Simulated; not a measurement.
Ga2O3: energy along a strain

Ga2O3, R-3c, a = 5.057 Å, c = 13.623 Å. This isn't the usual stable structure of the compound. The program: PBE, PAW, 420 eV, Γ-centred 6×6×6 mesh on 10 atoms, Gaussian smearing 0.05 eV; no spin polarisation. Cell vectors (Å): 2.529 1.460 4.541; -2.529 1.460 4.541; 0.000 -2.920 4.541. The cell is strained by x per cent times the pattern (0 0 0 1 0 0) in the order xx yy zz yz xz xy (engineering shears), with fractional coordinates held. y is the free energy over the start, V0 = 10.059 Å³/atom.

```
x (%) y (meV/atom)
-6.00             ?
-4.50          5.69
-3.00          2.52
-1.50          0.63
 0.00          0.00
 1.50          0.63
 3.00          2.48
 4.50          5.59
 5.25          7.60
 6.00          9.92
```

Problem. Fit y = c2 x² + c3 x³ to the other rows, get the stiffness along the pattern, and predict the missing energy.

Solution. Least squares on the rows shown. y = 0.2785 x² − 0.0005200 x³. The clamped-ion stiffness p·C·p = 2 × 2.785 eV × 160.2 / 10.059 Å³ = 89 GPa, which is C44 in these axes. At x = -6.00 the fit asked for gives 10.14 meV/atom. The run gave 10.17 meV/atom, so the fit is 0.03 meV/atom too low, a small miss on the scale of the series.

Timing: 10 of the runs behind this (PBE single point; inputs of 10 atoms) took 6.6 to 24 s of wall time each (median 22 s), on 2 threads of Arm Neoverse V2 or Intel Xeon at 2.5 GHz (Skylake/Cascade Lake). The hosts were shared with other jobs. The program was a development build.
